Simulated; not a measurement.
Crystal: YbSe.

```xyz
2
Lattice="0.0000 2.9335 2.9335 2.9335 0.0000 2.9335 2.9335 2.9335 0.0000" Properties=species:S:1:pos:R:3 pbc="T T T"
Yb    0.0000    0.0000    0.0000
Se    2.9335    2.9335    2.9335
```

```yaml
Program: an electronic-structure code
Task: single point
Functional: PBEsol
Potentials_or_basis: built-in PAW
Cutoff: "420 eV (not typed: the program's choice for these potentials)"
k_mesh: 8 × 8 × 8
Occupations: fermi-dirac, width 0.05 eV
Spin: collinear spin, ferromagnetic start
Starting_moments: "[1.0, 0.0] μB"
```

On this cell: pressure -3.6 GPa; largest force zero by symmetry; net moment 0.00 μB per cell; band gap on the k mesh none (metal or under the smearing width).

The same run follows on a disturbed copy (atoms moved at random, drawn with an rms of 0.05 Å):

```
Yb Se
1.0
     0.00000    2.93350    2.93350
     2.93350    0.00000    2.93350
     2.93350    2.93350    0.00000
Yb Se
1 1
Direct
  0.99685 0.99870 0.00634
  0.49521 0.50992 0.50002
```

Task: What changes?

Result: The energy (extrapolated to zero smearing) moves by +1.4 meV/atom; pressure -3.5 GPa; largest force 0.142 eV/Å; net moment 0.00 μB per cell; band gap on the k mesh none (metal or under the smearing width).

Forces in eV/Å, atoms in the order of the input:
```
Yb   0.052 -0.084  0.102
Se  -0.052  0.084 -0.102
```

Caveats: spin-orbit coupling is left out, which moves the levels of the heavy elements; without U or exact exchange the f levels are misplaced, which can close gaps and shift moments and volumes; the PAW data sets come from PBE, with cores solved anew for the run's functional, which leaves a small shift of forces and pressure; the starting moments weren't kept.

Of two timed runs behind this (PBEsol single point; inputs of 2 atoms), the shorter took 6.3 s of wall time and the longer 80 s, on one thread of Intel Xeon at 2.3 GHz. Launch command: `dft run input.yaml --threads 1 --pin off --max-ram 3584MiB --backend cpu --events-out ev --progress --plain --runs-dir out`. The hosts were shared with other jobs. The program was a development build.
